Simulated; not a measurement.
EuSi (Cmcm); second moment reversed; U = 6 eV on Eu f.

```yaml
crystal:
  lattice:
    - [2.30182, -5.54670, 0.00000]
    - [2.30182, 5.54670, 0.00000]
    - [0.00000, 0.00000, 3.94655]
  atoms:
    - { symbol: Eu, position: [0.14181, 0.85819, 0.75000] }
    - { symbol: Eu, position: [0.85819, 0.14181, 0.25000] }
    - { symbol: Si, position: [0.43493, 0.56507, 0.75000] }
    - { symbol: Si, position: [0.56507, 0.43493, 0.25000] }
```

The source of the geometry is a structure from the Materials Project; atoms and cell stay fixed.

Settings: PBE, 7×7×7 k mesh, Fermi–Dirac smearing of 0.05 eV. PAW means the program on its default frozen-core files. Site moments are integrated in spheres about the atoms. Start moments (μB): Eu1 7, Eu2 -7. DFT+U (Dudarev's form): U = 6.0 eV on Eu f.

Iteration by iteration:

```csv
iteration,Harris–Foulkes energy less the last (meV),density residual (eV),M (μB),∫|m| (μB)
1,3266.299,2.9e+00,0.0000,13.8826
2,2045.610,1.5e+00,0.0000,13.9707
3,295.321,5.5e-01,0.0000,14.2174
4,41.309,5.9e-02,0.0000,14.3116
5,15.863,1.8e-02,0.0000,14.2872
6,2.374,1.7e-03,0.0000,14.2820
7,0.368,5.4e-04,0.0000,14.2759
8,0.038,1.5e-05,-0.0001,14.2754
9,0.002,4.9e-05,-0.0001,14.2738
10,-0.069,2.1e-04,0.0006,14.2757
11,-0.010,4.2e-05,0.0002,14.2747
12,-0.003,1.4e-05,0.0001,14.2744
13,0.000,5.0e-07,0.0000,14.2742
14,0.000,1.0e-07,0.0000,14.2742
15,0.000,2.2e-08,0.0000,14.2742
```

Site moments (μB): Eu1 6.90, Eu2 -6.90, Si3 0.01, Si4 -0.01. Cell moment 0.00 μB.

Spin–orbit coupling is left out although heavy atoms are present. With open f shells a run can end in a state that isn't the lowest. None of this fixes the real material's magnetic order: only patterns that fit the cell were computed, at zero temperature, with a functional that can overstate moments.

Timing: the run behind this (4 atoms in its input) took 59 s of wall time on 2 threads of Arm Neoverse V2, with a peak memory of 0.75 GiB. The command was `dft run input.yaml --threads 2 --pin off --max-ram 6144MiB --backend cpu --events-out ev --progress --plain --runs-dir out`. The host was shared, so the time is rough. The program was a development build.
